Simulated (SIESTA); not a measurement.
Crystal: SiO2.

```
Si O
1.0
     4.23317    0.00000    0.00000
     0.00000    4.23317    0.00000
     0.00000    0.00000    2.69349
Si O
2 4
Direct
  0.00000 0.00000 0.00000
  0.50000 0.50000 0.50000
  0.80684 0.19316 0.50000
  0.30684 0.30684 0.00000
  0.19316 0.80684 0.50000
  0.69316 0.69316 0.00000
```

The cell comes from a database or a generator and needn't be the stable form of this composition.

Base run:

* Program: SIESTA 5.4.2
* Functional: vdW-DF2
* Potentials or basis: PseudoDojo 0.4 standard (PBE files)
* Basis: DZP (energy shift 0.003 Ry)
* Grid cutoff: 800 Ry
* Energy shift: 0.003 Ry
* k mesh: 6 × 6 × 10
* Occupations: fermi-dirac, width 0.05 eV
* Spin: no spin polarisation

Its results: band gap on the k mesh 5.28 eV, direct; pressure 14.1 GPa; largest force 0.113 eV/Å.

The run is repeated on the same cell with these changes: functional from vdW-DF2 to VV10. What comes out?

Band gap on the k mesh 5.02 eV, direct; pressure 6.9 GPa; largest force 0.123 eV/Å.

Caveats: the potentials were made for another functional, which shifts forces and pressure; the basis of atomic orbitals isn't converged, which shifts pressures, moduli and gaps; the non-local part is tabulated coarsely and may be off by about a percent (some runs).

A k mesh can miss the band edges.

Wall times with 6 atoms in the input: VV10 single point, 2 min; vdW-DF2 single point, 2.4 min. They ran on one thread of Intel Xeon 6975P-C (Granite Rapids). This isn't a like-for-like benchmark. The hosts were shared with other jobs, which can slow a run.
